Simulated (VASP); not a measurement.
# TiH2 (I4/mmm) in VASP: notebook

One crystal, TiH2, is run at these levels: PBE; tasks: single point.

Program: VASP 6.6.1. These are calculated values, not measurements. Logs are shortened: lines on timing, memory, paths and dates and some standing lists are left out, and cuts for length are marked.

## Step 1: The structure

The structure is tetragonal, space group I4/mmm (No. 139). Conventional cell: a = 3.193 Å, b = 3.193 Å, c = 4.267 Å, α = 90.00°, β = 90.00°, γ = 90.00°. Around Ti (site symmetry 4/mmm) lie 8 H at 1.92 Å. H (site symmetry -4m2) has 4 Ti at 1.92 Å and 2 H at 2.13 Å as nearest neighbours.

## Step 2: Single point, PBE

Input file INCAR:

```
SYSTEM = TiH2
  PREC = Accurate
  ENCUT = 600
  EDIFF = 1E-6
  ISMEAR = -1
  SIGMA = 0.15
  LREAL = .False.
  LASPH = .True.
  NELM = 100
  ALGO = Normal
  ISIF = 2
  LWAVE = .False.
  LCHARG = .False.
  GGA = PE
  NBANDS = 14
  ADDGRID = .False.
```

Input file KPOINTS:

```
Automatic mesh
0
Gamma
  8 8 8
  0 0 0
```

Input file POSCAR:

```
TiH2
1.0
   -1.5965000000      1.5965000000      2.1335000000
    1.5965000000     -1.5965000000      2.1335000000
    1.5965000000      1.5965000000     -2.1335000000
Ti H
1 2
Direct
    0.0000000000      0.0000000000      0.0000000000
    0.2500000000      0.7500000000      0.5000000000
    0.7500000000      0.2500000000      0.5000000000
```

Potentials or basis: VASP PAW PBE potentials, release 64 (Ti_sv, H).

Launch:

```bash
$ cat potpaw_PBE.64/Ti_sv/POTCAR potpaw_PBE.64/H/POTCAR > POTCAR
$ mpirun -np 1 vasp_std > vasp.out
```

OUTCAR:

```text
SYSTEM = TiH2
   PREC = Accurate
   ENCUT = 600
   EDIFF = 1E-6
   ISMEAR = -1
   LREAL = .False.
   LASPH = .True.
   NELM = 100
   ISIF = 2
   GGA = PE

 Found     59 irreducible k-points:

 Following reciprocal coordinates:
            Coordinates               Weight
  0.000000  0.000000  0.000000      1.000000
  0.125000  0.000000  0.000000      8.000000
  0.250000  0.000000  0.000000      8.000000
  0.375000  0.000000  0.000000      8.000000
  0.500000  0.000000  0.000000      4.000000
  0.125000  0.125000  0.000000      8.000000
   k-points           NKPTS =     59   k-points in BZ     NKDIM =     59   number of bands    NBANDS=     14
   number of dos      NEDOS =    301   number of ions     NIONS =      3
   total plane-waves  NPLWV =  21952
   dimension x,y,z NGX =    28 NGY =   28 NGZ =   28
   dimension x,y,z NGXF=    56 NGYF=   56 NGZF=   56
   ions per type =               1   2
   NGX,Y,Z   is equivalent  to a cutoff of  14.99, 14.99, 14.99 a.u.
   NGXF,Y,Z  is equivalent  to a cutoff of  29.97, 29.97, 29.97 a.u.
 SYSTEM =  TiH2
   PREC   = accura    normal or accurate (medium, high low for compatibility)
   ISTART =      0    job   : 0-new  1-cont  2-samecut
   ICHARG =      2    charge: 1-file 2-atom 10-const
   ISPIN  =      1    spin polarized calculation?
   LNONCOLLINEAR =      F non collinear calculations
   LSORBIT =      F    spin-orbit coupling
   LASPH  =      T    aspherical Exc in radial PAW
   ENCUT  =  600.0 eV  44.10 Ry    6.64 a.u.   6.20  6.20  6.20*2*pi/ulx,y,z
   NELM   =    100;   NELMIN=  2; NELMDL= -5     # of ELM steps
   EDIFF  = 0.1E-05   stopping-criterion for ELM
   LREAL  =      F    real-space projection
   EDIFFG = 0.1E-04   stopping-criterion for IOM
   NSW    =      0    number of steps for IOM
   IBRION =     -1    ionic relax: 0-MD 1-quasi-New 2-CG
   NFREE  =      0    steps in history (QN), initial steepest desc. (CG)
   ISIF   =      2    stress and relaxation
   ISYM   =      2    0-nonsym 1-usesym 2-fastsym
   POTIM  = 0.5000    time-step for ionic-motion
   TEBEG  =    0.0;   TEEND  =   0.0 temperature during run
   PSTRESS=    0.0 pullay stress
   NELECT =      14.0000    total number of electrons
   NUPDOWN=      -1.0000    fix difference up-down
   EMIN   =  10.00;   EMAX   =-10.00  energy-range for DOS
   EFERMI =   0.00;   METHOD = LEGACY
   ISMEAR =    -1;   SIGMA  =   0.15  broadening in eV -4-tet -1-fermi 0-gaus
   EFERMI_NEDOS =   21; number of points for ismear=-14 and -15
   IALGO  =     38    algorithm
   IMIX   =      4    mixing-type and parameters
     AMIX     =   0.40;   BMIX     =  1.00
     AMIX_MAG =   1.60;   BMIX_MAG =  1.00
  volume/ion in A,a.u.               =       7.25        48.93
  Fermi-wavevector in a.u.,A,eV,Ry     =   1.413472  2.671076 27.183139  1.997904
  Thomas-Fermi vector in A             =   2.535114
   LORBIT       =      0    0 simple, 1 ext, 2 COOP (PROOUT), +10 PAW based schemes
   GGA     = PE    functional components
   LHFCALC =     F    Hartree Fock is set to
   AEXX    =    0.0000 exact exchange contribution
   IVDW    =     0    specifies the selected vdW correction
   LEPSILON=     F    determine dielectric tensor
   LRPA    =     F    only Hartree local field effects (RPA)
 non-spin polarized calculation
  energy-cutoff  :      600.00
  volume of cell :       21.75
 maximum number of plane-waves:       740
 NGX is ok and might be reduce to    28
   NGX = 13   NGY = 13   NGZ = 13

 number of electron      13.9999998 magnetization

 Free energy of the ion-electron system (eV)
  ---------------------------------------------------
  ext. energy  EPLUGINS =         0.00000000
  ---------------------------------------------------
  free energy    TOTEN  =       -16.13015829 eV

  energy without entropy =      -16.03107068  energy(sigma->0) =      -16.08061449

 E-fermi :   7.7166     XC(G=0): -11.5306

 val. band max:        7.6944916423   @ k =  -0.1250   0.3750   0.1250
 cond. band min:       7.7205981002   @ k =   0.1250   0.0000   0.0000
 fundamental gap:      0.0261064579
 Fermi energy:         7.7166354434

 k-point     1 :       0.0000    0.0000    0.0000
  band No.  band energies     occupation
      1     -49.5235      2.00000
      2     -25.6061      2.00000
      3     -25.6061      2.00000
      4     -25.5946      2.00000
      5      -2.7859      2.00000
      6       7.3883      1.79852
      7       7.3883      1.79852
      8       7.6756      1.13596
      9       8.2387      0.05973
     10       9.0008      0.00038
     11       9.3981      0.00003
     12      21.8703      0.00000
     13      23.2928      0.00000
     14      23.2928      0.00000

 k-point     2 :       0.1250    0.0000    0.0000
  band No.  band energies     occupation
      1     -49.5153      2.00000
      2     -25.6610      2.00000
      3     -25.6153      2.00000
      4     -25.6035      2.00000
      5      -2.4081      2.00000
      6       5.6574      2.00000
      7       7.5218      1.57126
      8       7.7206      0.98679
      9       8.9495      0.00054
     10       9.2967      0.00005
     11      10.3093      0.00000
     12      19.6128      0.00000
     13      22.9954      0.00000
     14      23.3789      0.00000

 k-point     3 :       0.2500    0.0000    0.0000
  band No.  band energies     occupation
      1     -49.4954      2.00000
      2     -25.7999      2.00000
      3     -25.6375      2.00000
      4     -25.6164      2.00000
      5      -1.3975      2.00000
      6       3.9966      2.00000
      7       7.6275      1.28864
      8       7.9430      0.36213
      9       9.1343      0.00016
     10       9.2705      0.00006
     11      12.2964      0.00000
     12      17.0339      0.00000
     13      20.8780      0.00000
     14      23.0510      0.00000

 k-point     4 :       0.3750    0.0000    0.0000
  band No.  band energies     occupation
      1     -49.4755      2.00000
      2     -25.9360      2.00000
      3     -25.6595      2.00000
      4     -25.6289      2.00000
      5      -0.1716      2.00000
      6       2.9342      2.00000
      7       7.4686      1.67882
      8       7.8828      0.49665
      9       9.6534      0.00000
     10       9.7438      0.00000
     11      12.8262      0.00000
     12      15.1242      0.00000
     13      20.4455      0.00000
     14      21.6741      0.00000

 k-point     5 :       0.5000    0.0000    0.0000
  band No.  band energies     occupation
      1     -49.4672      2.00000
      2     -25.9915      2.00000
      3     -25.6686      2.00000
      4     -25.6341      2.00000
      5       0.4491      2.00000
      6       2.5506      2.00000
      7       7.3699      1.81968
      8       7.8038      0.71725
      9       9.9071      0.00000
     10      10.0925      0.00000
     11      12.4797      0.00000
     12      14.5596      0.00000
     13      20.7745      0.00000
     14      20.9540      0.00000

 k-point     6 :       0.1250    0.1250    0.0000
  band No.  band energies     occupation
      1     -49.5028      2.00000
      2     -25.7339      2.00000
      3     -25.6457      2.00000
      4     -25.6092      2.00000
      5      -1.7939      2.00000
      6       4.4793      2.00000
      7       7.6297      1.28180
      8       7.9141      0.42275
      9       8.8539      0.00102
     10       9.3378      0.00004
     11      11.7668      0.00000
     12      18.2445      0.00000
     13      21.3798      0.00000
     14      21.4747      0.00000

 [... further k-points ...]

------------------------ aborting loop because EDIFF is reached ----------------------------------------

  FORCE on cell =-STRESS in cart. coord.  units (eV):
  Direction    XX          YY          ZZ          XY          YZ          ZX
  --------------------------------------------------------------------------------------
  -------------------------------------------------------------------------------------
  Total       -0.1494135     -0.1494135      0.0952340      0.0000000      0.0000000      0.0000000
  in kB      -11.0055032    -11.0055032      7.0147455      0.0000000      0.0000000      0.0000000
  external PRESSURE =      -4.9987536 kB  Pullay stress =       0.0000000 kB

 VOLUME and BASIS-vectors are now :
 -----------------------------------------------------------------------------
  energy-cutoff  :      600.00
  volume of cell :       21.75
      direct lattice vectors                 reciprocal lattice vectors
    -1.596500000  1.596500000  2.133500000     0.000000000  0.313185092  0.234356691
     1.596500000 -1.596500000  2.133500000     0.313185092  0.000000000  0.234356691
     1.596500000  1.596500000 -2.133500000     0.313185092  0.313185092  0.000000000

 POSITION                                       TOTAL-FORCE (eV/Angst)
 -----------------------------------------------------------------------------------
      0.00000      0.00000      0.00000        -0.000000     -0.000000     -0.000000
      1.59650     -0.00000      1.06675         0.000000     -0.000000      0.000000
     -0.00000      1.59650      1.06675        -0.000000      0.000000      0.000000
 -----------------------------------------------------------------------------------
    total drift:                               -0.000000     -0.000000      0.000000

  FREE ENERGIE OF THE ION-ELECTRON SYSTEM (eV)
  ---------------------------------------------------
  free  energy   TOTEN  =       -16.1301582934 eV

  energy  without entropy=      -16.0310706848  energy(sigma->0) =      -16.08061449
```

Run time: 22 s. Hardware: 1 thread of AMD EPYC 7R13 (Zen 3), shared host; peak memory 0.14 GiB.

These settings aren't checked as converged: the numbers below hold their error.

What came out:

| Item | Value |
| --- | --- |
| Free energy | -16.1302 eV |
| Pressure | -0.5 GPa |
| Band gap on the k mesh | none (metal or under the smearing width) |

## Step 3: Single point, PBE

INCAR: that of step 2 with these lines changed.

```diff
@@ -2,3 +2,3 @@
   PREC = Accurate
-  ENCUT = 600
+  ENCUT = 400
   EDIFF = 1E-6
```

Input file KPOINTS:

```
Automatic mesh
0
Gamma
  10 10 10
  0 0 0
```

POSCAR is that of step 2.

Potentials or basis: VASP PAW PBE potentials, release 64 (Ti_sv, H).

Launch:

```bash
$ cat potpaw_PBE.64/Ti_sv/POTCAR potpaw_PBE.64/H/POTCAR > POTCAR
$ mpirun -np 1 vasp_std > vasp.out
```

Wall time 14 s (1 thread of AMD EPYC 7R13 (Zen 3), shared host); peak memory 0.11 GiB.

These settings aren't checked as converged: the numbers below hold their error.

Results:

* Free energy: -16.1149 eV
* Pressure: -1.7 GPa
* Band gap on the k mesh: none (metal or under the smearing width)

## Step 4: Single point, PBE

INCAR: that of step 3 with these lines changed.

```diff
@@ -2,3 +2,3 @@
   PREC = Accurate
-  ENCUT = 400
+  ENCUT = 250
   EDIFF = 1E-6
```

Input file KPOINTS:

```
Automatic mesh
0
Gamma
  13 13 13
  0 0 0
```

POSCAR is that of step 3.

Launch:

```bash
$ cat potpaw_PBE.64/Ti_sv/POTCAR potpaw_PBE.64/H/POTCAR > POTCAR
$ mpirun -np 1 vasp_std > vasp.out
```

Run time: 15 s. Hardware: 1 thread of AMD EPYC 7R13 (Zen 3), shared host; peak memory 0.1 GiB.

The run converged, but a check on its numbers failed (symmetry, net force, bounds or a known fault of this set-up), so they aren't taken as properties of the crystal.

Caveat: the cutoff lies under the usual one of these potentials, so the numbers hold a large basis-set error.

## Step 5: Single point, PBE

INCAR: that of step 4 with these lines changed.

```diff
@@ -2,3 +2,3 @@
   PREC = Accurate
-  ENCUT = 250
+  ENCUT = 500
   EDIFF = 1E-6
```

Input file KPOINTS:

```
Automatic mesh
0
Gamma
  10 10 10
  0 0 0
```

POSCAR is that of step 4.

Launch:

```bash
$ cat potpaw_PBE.64/Ti_sv/POTCAR potpaw_PBE.64/H/POTCAR > POTCAR
$ mpirun -np 1 vasp_std > vasp.out
```

Wall time 22 s (1 thread of AMD EPYC 7R13 (Zen 3), shared host); peak memory 0.13 GiB.

The run converged, but some of its settings lie outside the range that counts as converged, so its numbers aren't taken as properties of the crystal.

Results:

| Quantity | Value |
| --- | --- |
| Free energy | -16.1287 eV |
| Pressure | -0.7 GPa |
| Band gap on the k mesh | none (metal or under the smearing width) |

## Step 6: Single point, PBE

INCAR: that of step 5 with these lines changed.

```diff
@@ -2,3 +2,3 @@
   PREC = Accurate
-  ENCUT = 500
+  ENCUT = 300
   EDIFF = 1E-6
```

Input file KPOINTS:

```
Automatic mesh
0
Gamma
  13 13 13
  0 0 0
```

POSCAR is that of step 5.

Potentials or basis: VASP PAW PBE potentials, release 64 (Ti_sv, H).

Launch:

```bash
$ cat potpaw_PBE.64/Ti_sv/POTCAR potpaw_PBE.64/H/POTCAR > POTCAR
$ mpirun -np 1 vasp_std > vasp.out
```

OUTCAR:

```text
SYSTEM = TiH2
   PREC = Accurate
   ENCUT = 300
   EDIFF = 1E-6
   ISMEAR = -1
   LREAL = .False.
   LASPH = .True.
   NELM = 100
   ISIF = 2
   GGA = PE

 Found    196 irreducible k-points:

 Following reciprocal coordinates:
            Coordinates               Weight
  0.000000  0.000000  0.000000      1.000000
  0.076923  0.000000  0.000000      8.000000
  0.153846  0.000000 -0.000000      8.000000
  0.230769  0.000000 -0.000000      8.000000
  0.307692  0.000000 -0.000000      8.000000
  0.384615  0.000000 -0.000000      8.000000
   k-points           NKPTS =    196   k-points in BZ     NKDIM =    196   number of bands    NBANDS=     14
   number of dos      NEDOS =    301   number of ions     NIONS =      3
   total plane-waves  NPLWV =   5832
   dimension x,y,z NGX =    18 NGY =   18 NGZ =   18
   dimension x,y,z NGXF=    36 NGYF=   36 NGZF=   36
   ions per type =               1   2
   NGX,Y,Z   is equivalent  to a cutoff of   9.63,  9.63,  9.63 a.u.
   NGXF,Y,Z  is equivalent  to a cutoff of  19.27, 19.27, 19.27 a.u.
 SYSTEM =  TiH2
   PREC   = accura    normal or accurate (medium, high low for compatibility)
   ISTART =      0    job   : 0-new  1-cont  2-samecut
   ICHARG =      2    charge: 1-file 2-atom 10-const
   ISPIN  =      1    spin polarized calculation?
   LNONCOLLINEAR =      F non collinear calculations
   LSORBIT =      F    spin-orbit coupling
[... 74 lines left out ...]
     14      23.3023      0.00000
[... 71 lines left out ...]
      1     -49.4320      2.00000
      2     -25.9226      2.00000
      3     -25.6402      2.00000
      4     -25.6087      2.00000
      5      -0.0449      2.00000
      6       2.9054      2.00000
      7       7.4695      1.70687
      8       7.8878      0.52725
      9       9.7030      0.00000
     10       9.8063      0.00000
     11      12.8355      0.00000
     12      15.0575      0.00000
     13      20.5408      0.00000
     14      21.5878      0.00000

 [... further k-points ...]

------------------------ aborting loop because EDIFF is reached ----------------------------------------

  FORCE on cell =-STRESS in cart. coord.  units (eV):
  Direction    XX          YY          ZZ          XY          YZ          ZX
  --------------------------------------------------------------------------------------
  -------------------------------------------------------------------------------------
  Total       -0.5115029     -0.5115029     -0.2609873      0.0000000      0.0000000      0.0000000
  in kB      -37.6762967    -37.6762967    -19.2238139      0.0000000      0.0000000      0.0000000
  external PRESSURE =     -31.5254691 kB  Pullay stress =       0.0000000 kB

 VOLUME and BASIS-vectors are now :
 -----------------------------------------------------------------------------
  energy-cutoff  :      300.00
  volume of cell :       21.75
      direct lattice vectors                 reciprocal lattice vectors
    -1.596500000  1.596500000  2.133500000     0.000000000  0.313185092  0.234356691
     1.596500000 -1.596500000  2.133500000     0.313185092  0.000000000  0.234356691
     1.596500000  1.596500000 -2.133500000     0.313185092  0.313185092  0.000000000

 POSITION                                       TOTAL-FORCE (eV/Angst)
 -----------------------------------------------------------------------------------
      0.00000      0.00000      0.00000         0.000000     -0.000000      0.000000
      1.59650     -0.00000      1.06675         0.000000     -0.000000     -0.000000
     -0.00000      1.59650      1.06675        -0.000000      0.000000      0.000000
 -----------------------------------------------------------------------------------
    total drift:                                0.000000      0.000000      0.000000

  FREE ENERGIE OF THE ION-ELECTRON SYSTEM (eV)
  ---------------------------------------------------
  free  energy   TOTEN  =       -16.0913772699 eV

  energy  without entropy=      -15.9925056464  energy(sigma->0) =      -16.04194146
```

OSZICAR:

```text
N       E                     dE             d eps       ncg     rms          rms(c)
DAV:   1     0.713730928536E+02    0.71373E+02   -0.52320E+03  5672   0.827E+02
DAV:   2    -0.154396460335E+02   -0.86813E+02   -0.83903E+02  6004   0.248E+02
DAV:   3    -0.185152077761E+02   -0.30756E+01   -0.30583E+01  6558   0.512E+01
DAV:   4    -0.185683199701E+02   -0.53112E-01   -0.53097E-01  6160   0.640E+00
DAV:   5    -0.185695044516E+02   -0.11845E-02   -0.11845E-02  6338   0.869E-01    0.135E+01
DAV:   6    -0.161910052599E+02    0.23785E+01   -0.31789E+00  5704   0.297E+01    0.293E+00
DAV:   7    -0.161042937555E+02    0.86712E-01   -0.28068E-01  6686   0.432E+00    0.139E+00
DAV:   8    -0.160911204938E+02    0.13173E-01   -0.54699E-02  6488   0.293E+00    0.508E-01
DAV:   9    -0.160917881390E+02   -0.66765E-03   -0.36726E-03  7552   0.805E-01    0.158E-01
DAV:  10    -0.160913831910E+02    0.40495E-03   -0.78695E-04  6264   0.442E-01    0.232E-02
DAV:  11    -0.160913786512E+02    0.45398E-05   -0.42403E-05  5962   0.752E-02    0.120E-02
DAV:  12    -0.160913775210E+02    0.11302E-05   -0.96189E-07  5060   0.131E-02    0.403E-03
DAV:  13    -0.160913772699E+02    0.25109E-06   -0.37786E-07  2882   0.499E-03
   1 F= -.16091377E+02 E0= -.16041941E+02  d E =-.988716E-01
```

It took 20 s on 1 thread of AMD EPYC 7R13 (Zen 3), shared host; peak memory 0.11 GiB.

These settings aren't checked as converged: the numbers below hold their error.

Results:

```yaml
Free_energy: -16.0914 eV
Band_gap_on_the_k_mesh: none (metal or under the smearing width)
```

Caveat: the cutoff is under 1.25 times the usual one of these potentials, so pressure, stress and relaxed cells hold a basis-set (Pulay) error.
